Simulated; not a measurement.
YSi:

```
CELL_PARAMETERS angstrom
2.14330 -5.28377 0.00000
2.14330 5.28377 0.00000
0.00000 0.00000 3.83365
ATOMIC_POSITIONS crystal
Y 0.85937 0.14063 0.25000
Y 0.14063 0.85937 0.75000
Si 0.57552 0.42448 0.25000
Si 0.42448 0.57552 0.75000
```

The cell is a database's computed one.

Program: an electronic-structure code. Alike in all runs: potentials or basis built-in PAW; cell as given; k mesh 7 × 7 × 7; smearing fermi-dirac 0.05 eV.

Order these runs on this cell by their pressure, lowest first.
A. level PBEsol; spin off; cutoff (eV) 420
B. level r2SCAN; spin SOC, no magnetisation; cutoff (eV) 500; points for each segment of the path 14
C. level PBEsol+U; spin off; U Y d U = 8 eV; cutoff (eV) 420; points for each segment of the path 14; hubbard projectors ortho-atomic (the default); double counting fll (the default)
D. level LDA; spin SOC, no magnetisation; cutoff (eV) 420; points for each segment of the path 14

D (-4.8 GPa), A (-2.7 GPa), B (0.1 GPa), C (9.6 GPa).

Caveats: the PAW data sets come from PBE, with cores solved anew for the run's functional, which leaves a small shift of forces and pressure; U without spin polarisation on a metal has little footing (some runs); the U is typed as a test and isn't derived for this compound (some runs).

Runs at the PBE level aren't shown here.

Time and hardware: 4 timed runs behind this (inputs of 4 atoms) needed 18 s to 3.5 min of wall time each, on 2 threads of Intel Xeon at 2.5 GHz (Skylake/Cascade Lake). For example: PBEsol+U band structure, 23 s; LDA band structure with spin-orbit coupling, 2.7 min; r2SCAN band structure with spin-orbit coupling, 3.5 min. Each time covers all that its run computed. The hosts were shared, and the program was a development build.
